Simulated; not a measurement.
Al₄W: competing structures

The calculation used DFT PBE, scalar-relativistic, plane waves, PAW. Settings: cutoff 420 eV, Γ-centred meshes spaced at most about 0.3 Å⁻¹, and about 0.25 Å⁻¹ or finer for metals (2π included), Gaussian smearing. No spin polarisation.

Energies over the elements count from the elements' standard structures at the same level, with no fitted energy shifts.

Temperature and zero-point effects are left out. The comparison covers the computed candidates alone. Spin–orbit coupling, which can matter for W, is left out. Kohn–Sham gaps at this level usually fall short of measured ones.

Invented guesses and database cells were relaxed alike, and ends that match in structure were merged. ΔE counts from the first row. Coordination counts all near atoms (those within 1.25 times the shortest distance at each site; a plus sign parts nearer from farther groups; a slash parts the counts of unlike sites). The ends were matched against large subsets of the Crystallography Open Database and the Materials Project, so a missing match doesn't prove that a structure is unreported.

| # | reached from | type and space group | atoms | Å³/atom | coordination | ΔE (meV/atom) | gap on mesh (eV) | in databases |
| --- | --- | --- | --- | --- | --- | --- | --- | --- |
| 1 | a Materials Project cell | Cm (No. 8) | 15 | 16.2 | Al 10+1/11/12/13, W 10/11 | 0 | 0.00 | Materials Project |
| 2 | Hg4Pt type (Im-3m) | Im-3m (No. 229) | 5 | 20.7 | Al 2+6, W 8 | 180 | 0.25 | no match |
| 3 | random cell | F-43m (No. 216) | 5 | 18.6 | Al 6+3, W 12 | 647 | 0.00 | no match |
| 4 | PbF4 type (I4/mmm) | I4/mmm (No. 139) | 5 | 20.2 | Al 1+4/2+4, W 6 | 807 | 0.00 | no match |
| 5 | Fe4N type (Pm-3m) | Pm-3m (No. 221) | 5 | 23.9 | Al 2/12+8, W 6 | 961 | 0.00 | no match |
| 6 | SO4 type (F-43m) | F-43m (No. 216) | 5 | 44.7 | Al 4, W 4 | 1810 | 0.00 | no match |

The lowest: Space group Cm (No. 8), monoclinic, a = 5.280 Å, b = 17.822 Å, c = 5.242 Å, β = 100.0°. Al on a site of symmetry m has 2 Al at 2.68 Å, 4 W at 2.71–2.85 Å and 7 Al at 2.90–3.19 Å; Al on a second site of symmetry m has 2 Al at 2.65 Å, 4 W at 2.69–2.83 Å and 7 Al at 2.90–3.16 Å; around Al on a site of symmetry 1 lie 2 W at 2.56 Å and 10 Al at 2.75–3.19 Å; around Al on a second site of symmetry 1 lie 8 Al at 2.65–3.13 Å, 3 W at 2.66–2.75 Å and 1 Al at 3.36 Å; W on a site of symmetry m has 10 Al at 2.56–2.83 Å and 2 W at 3.34 Å; 4 more sites not described. Its energy over the elements is −0.14 eV/atom. It lies below the elements, which doesn't yet make it stable against other compounds or structures. Materials Project cells can be hypothetical, and an observed structure of this formula, if there is one, may be missing.

```cif
data_structure
_symmetry_space_group_name_H-M 'Cm'
_symmetry_Int_Tables_number 8
_cell_length_a 5.2796
_cell_length_b 17.8220
_cell_length_c 5.2417
_cell_angle_alpha 90.000
_cell_angle_beta 99.996
_cell_angle_gamma 90.000
_cell_volume 485.72
loop_
_atom_site_label
_atom_site_type_symbol
_atom_site_symmetry_multiplicity
_atom_site_Wyckoff_symbol
_atom_site_fract_x
_atom_site_fract_y
_atom_site_fract_z
_atom_site_occupancy
Al1 Al 2 a 0.85387 0.00000 0.48742 1
Al2 Al 2 a 0.49565 0.00000 0.84802 1
Al3 Al 4 b 0.34132 0.07702 0.31251 1
Al4 Al 4 b 0.18558 0.11832 0.78457 1
Al5 Al 4 b 0.81911 0.12358 0.19293 1
Al6 Al 4 b 0.31511 0.23517 0.41780 1
Al7 Al 4 b 0.97662 0.24999 0.92804 1
W1 W 2 a 0.00920 0.00000 0.00717 1
W2 W 4 b 0.67056 0.13676 0.66972 1
```

The second: Space group Im-3m (No. 229), cubic, a = 5.919 Å. Al is surrounded by 2 W at 2.56 Å and 6 Al at 2.96 Å; around W lie 8 Al at 2.56 Å. Counting all near atoms, the first has Al 10+1/11/12/13, W 10/11 and the second has Al 2+6, W 8. Shaken at random and relaxed again, row 2 came back. Cells without such a test can be saddle points.

```
Al W
1.0
    -2.95939    2.95939    2.95939
     2.95939   -2.95939    2.95939
     2.95939    2.95939   -2.95939
Al W
4 1
Direct
  0.00000 0.00000 0.50000
  0.50000 0.00000 0.00000
  0.00000 0.50000 0.00000
  0.50000 0.50000 0.50000
  0.00000 0.00000 0.00000
```

Some types were kept out of the candidates beforehand, so the set may lack a known form.
